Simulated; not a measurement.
# InSb: what symmetry allows forces and stress to be

```xyz
2
Lattice="-3.0737 2.8464 1.5399 3.0737 -2.8464 1.5399 3.0737 2.8464 -1.5399" Properties=species:S:1:pos:R:3 pbc="T T T"
In    3.0737    0.0000    0.8264
Sb    0.0000    0.0000   -0.0565
```

Theory: DFT PBE, scalar-relativistic, plane waves, PAW.

Plane waves to 420 eV, a k mesh through Γ of 14×14×14 on the computed 2-atom cell and Gaussian smearing (0.10 eV); no spin polarisation.

This distorted cell has space group Imm2, with 4 operations.

**Question.** Without a calculation: in which directions can each atom feel a force?

**Answer.** A force must be left unchanged by every operation that keeps its atom in place, so it lies in the space that those operations leave fixed. Atoms that the group maps onto each other feel forces of one size.
```csv
atom,site symmetry,operations at the site,equivalent to atom,allowed force (Cartesian)
In1,mm2,4,1,"along (0.00, 0.00, 1.00)"
Sb2,mm2,4,2,"along (0.00, 0.00, 1.00)"
```

That leaves 2 independent force components of 6, tied by 1 condition that the forces sum to zero, so 1 remains. A relaxation in this cell that keeps the symmetry moves the atoms in these directions alone.

**Question.** And the stress tensor?

**Answer.** It must be invariant under the point group, which leaves 3 independent components: yz, xz, xy vanish.

**Question.** Do the computed values obey this?

**Answer.** Yes. Forces (eV/Å):
```
In1  0.000  0.000 -0.183
Sb2  0.000  0.000  0.183
```

Stress (GPa, compression positive, xx yy zz yz xz xy): -1.83 7.64 4.38 0.00 0.00 0.00. The program imposes the same operations on density, forces and stress, so this confirms the analysis and is no independent test of the calculation.

This form isn't the usual stable structure of the compound.

Timing: the PBE single point behind this (2 atoms in its input) took 35 s of wall time on one thread (processor not recorded). The program was a development build.
